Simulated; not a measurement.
An 8-atom cell of LaBr₃ started from a crystallographic database, relaxed with r2SCAN. The symmetry is P6_3/m (No. 176, hexagonal); a = 8.077 Å, c = 4.510 Å in the conventional setting, 31.85 Å³ an atom. Around La lie 9 Br at 3.10–3.20 Å; around Br lie 3 La at 3.10–3.20 Å.

4 runs of the program on this cell differ in the functional (and in the settings that go with it). Levels are in eV from each run's valence top; v1 is the last filled band, c1 the first empty one.

Run A, mean stress +0.4 GPa (compression positive):
```
point     v5     v3     v1    c1    c2    c3
    Γ  -0.94  -0.13   0.00  3.05  3.08  3.08
    M  -0.84  -0.56  -0.03  3.08  3.08  3.09
    K  -0.77  -0.41  -0.17  3.08  3.08  3.09
```

Run B, mean stress 0.0 GPa (compression positive):
```
point     v5     v3     v1    c1    c2    c3
    Γ  -0.95  -0.14   0.00  3.57  3.62  3.63
    M  -0.85  -0.57  -0.02  3.61  3.61  3.63
    K  -0.78  -0.42  -0.16  3.61  3.61  3.63
```

Run C, mean stress -0.3 GPa (compression positive):
```
point     v5     v3     v1    c1    c2    c3
    Γ  -1.01  -0.14   0.00  5.36  5.74  5.74
    M  -0.90  -0.59  -0.03  5.56  5.74  5.91
    K  -0.83  -0.43  -0.17  5.72  5.72  5.76
```

Run D, mean stress -0.3 GPa (compression positive):
```
point     v5     v3     v1    c1    c2    c3
    Γ  -1.00  -0.14   0.00  4.63  5.01  5.01
    M  -0.89  -0.58  -0.03  4.83  5.00  5.18
    K  -0.82  -0.43  -0.17  4.99  4.99  5.02
```

Q: Match the runs to PBE, r2SCAN, HSE06, PBE0.

A: A is PBE, B is r2SCAN, C is PBE0, D is HSE06. In order of the gap: PBE 3.00, r2SCAN 3.54, HSE06 4.63, PBE0 5.36 eV.

The values are computed, spin-unpolarised, and not measurements.

The runs are scalar-relativistic, without spin-orbit coupling.

The stress of a hybrid is loosely converged in these runs.

The meshes of the hybrids are coarse, so their gaps aren't converged to the digits shown.

Wall time of the runs with 8 atoms in the input: PBE band structure, 13 s on 2 threads; r2SCAN single point, 19 s on 2 threads; PBE relaxation, 39 s on 2 threads; PBE0 single point, 40 s on one NVIDIA H100 GPU, with 2 threads; r2SCAN relaxation, 71 s on 2 threads; HSE06 single point, 75 s on one NVIDIA H100 GPU, with 2 threads. They ran on 2 threads of AMD EPYC 7R13 (Zen 3), plus one NVIDIA H100 GPU for 2 of the runs. Each time covers all that its run computed. The hosts were shared, and the program was a development build.
